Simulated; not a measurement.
# SiO2: the cost of one run

Program: an electronic-structure code. PAW datasets, plane waves. Calculated at 0 K for a non-magnetic cell.

## 1. The system as given

The cell was relaxed beforehand with r2SCAN.

The symmetry is C222_1 (No. 20, orthorhombic); a = 4.929 Å, b = 8.819 Å, c = 8.203 Å in the conventional setting, 14.86 Å³ an atom. Near Si stand 4 O at 1.60–1.61 Å; near O stand 2 Si at 1.61 Å; near O stand 2 Si at 1.60 Å.

The structure in full:

```
Si O
1.0
     4.92887    0.00000   -0.04919
     0.00000    8.20334    0.00000
    -2.42047    0.00000    4.43383
Si O
4 8
Direct
  0.57256 0.93801 0.32765
  0.75510 0.56369 0.32767
  0.42744 0.43801 0.67235
  0.24490 0.06369 0.67233
  0.44204 0.95199 0.56375
  0.65411 0.75085 0.30822
  0.12173 0.54972 0.56378
  0.69217 0.50084 0.00001
  0.55796 0.45199 0.43625
  0.34589 0.25085 0.69178
  0.87827 0.04972 0.43622
  0.30783 0.00084 0.99999
```

## 2. PBE bands along the symmetry lines

input.yaml

```yaml
crystal:
  lattice:
    - [4.9288676675, 0.0, -0.0491878814]
    - [0.0, 8.2033364409, 0.0]
    - [-2.4204704511, 0.0, 4.4338298778]
  atoms:
    - { symbol: Si, position: [0.5725621928, 0.9380070601, 0.3276537659] }
    - { symbol: Si, position: [0.7551024902, 0.5636927364, 0.3276742032] }
    - { symbol: Si, position: [0.4274378072, 0.4380070601, 0.6723462341] }
    - { symbol: Si, position: [0.2448975098, 0.0636927364, 0.6723257968] }
    - { symbol: O, position: [0.4420356193, 0.9519887564, 0.5637545329] }
    - { symbol: O, position: [0.6541147371, 0.7508499743, 0.3082242321] }
    - { symbol: O, position: [0.1217330341, 0.5497158496, 0.56378108] }
    - { symbol: O, position: [0.6921711361, 0.5008446231, 1.0000145338] }
    - { symbol: O, position: [0.5579643807, 0.4519887564, 0.4362454671] }
    - { symbol: O, position: [0.3458852629, 0.2508499743, 0.6917757679] }
    - { symbol: O, position: [0.8782669659, 0.0497158496, 0.43621892] }
    - { symbol: O, position: [0.3078288639, 0.0008446231, -1.45338e-05] }
kpoints:
  mp_grid: { grid: [6, 4, 6] }
  band_path:
    path:
      - [[0.0, 0.0, 0.0], [-9.854772483206e-20, 9.560850273966e-18, -0.4999999999806], [-0.3438011871762, 6.526346669488e-18, -0.328096699712]]
      - [[-0.6561988128238, -5.791828932071e-18, 0.3281045725388], [0.0, 0.0, 0.0], [-2.09794595146e-35, -0.5, -6.963305586045e-34], [-0.6561988128238, -0.5, 0.3281045725388]]
      - [[-0.3438011871762, -0.5, -0.328096699712], [-9.854772483206e-20, -0.5, -0.4999999999806], [-9.854772483206e-20, 9.560850273966e-18, -0.4999999999806]]
      - [[0.0, 0.0, 0.0], [-0.5, 3.672588687085e-19, 3.936413439379e-06], [-0.5, -0.5, 3.936413439379e-06], [-2.09794595146e-35, -0.5, -6.963305586045e-34], [-9.854772483206e-20, -0.5, -0.4999999999806]]
    npoints: 10
hamiltonian:
  xc: pbe
scf:
  occupations: { method: fermi_dirac, width: 0.02 }
  n_extra_bands: 7
output:
  forces: true
  stress: true
  eigenvalues: true
```

**Question.** How long does this run take on 1 × NVIDIA H100 80GB HBM3 with 2 threads of AMD EPYC 7R13 (Zen 3), shared host, and how much memory does it need?

About 2.7 s, with a peak of 1.2 GiB on the host.
